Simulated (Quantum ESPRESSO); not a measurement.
Here is a Quantum ESPRESSO 7.5 calculation.

File pw.in:

```
&CONTROL
  calculation = 'scf'
  prefix = 'pwscf'
  outdir = './tmp'
  pseudo_dir = './pseudo'
  tprnfor = .true.
  tstress = .true.
  disk_io = 'nowf'
/
&SYSTEM
  ibrav = 0
  nat = 2
  ntyp = 2
  ecutwfc = 55
  ecutrho = 440
  nbnd = 23
  occupations = 'smearing'
  smearing = 'fd'
  degauss = 0.00367493
/
&ELECTRONS
  conv_thr = 4d-10
  electron_maxstep = 120
  mixing_beta = 0.5
/
ATOMIC_SPECIES
Lu   174.9668 Lu.paw.z_25.atompaw.wentzcovitch.v1.2.upf
Te   127.6000 Te_pbe_v1.uspp.F.UPF
CELL_PARAMETERS angstrom
   0.0000000000    2.9805000000    2.9805000000
   2.9805000000    0.0000000000    2.9805000000
   2.9805000000    2.9805000000    0.0000000000
ATOMIC_POSITIONS crystal
Lu    -0.0070790000   -0.0015480000    0.0109770000
Te     0.4935460000    0.5082980000    0.5083150000
K_POINTS automatic
8 8 8 0 0 0
```

Potentials or basis: SSSP 1.3 efficiency PBE.

The run is started by

```bash
$ OMP_NUM_THREADS=1 pw.x -in pw.in > pw.out
```

Task: Estimate the largest force.

Result: 0.249 eV/Å.

Task: Estimate the band gap on the k mesh.

Result: None (metal or under the smearing width).

Task: What does it give for the pressure?

Result: 3.1 GPa.

Stress tensor (GPa, compression positive):
```
 3.09  0.00 -0.02
 0.00  3.04  0.00
-0.02  0.00  3.16
```

Spin-orbit coupling is left out, which matters for the levels of Lu, Te.

The PBE single point behind this (2 atoms in its input) took 5.5 min of wall time on one thread of Arm Neoverse V1. The host was shared with other jobs.
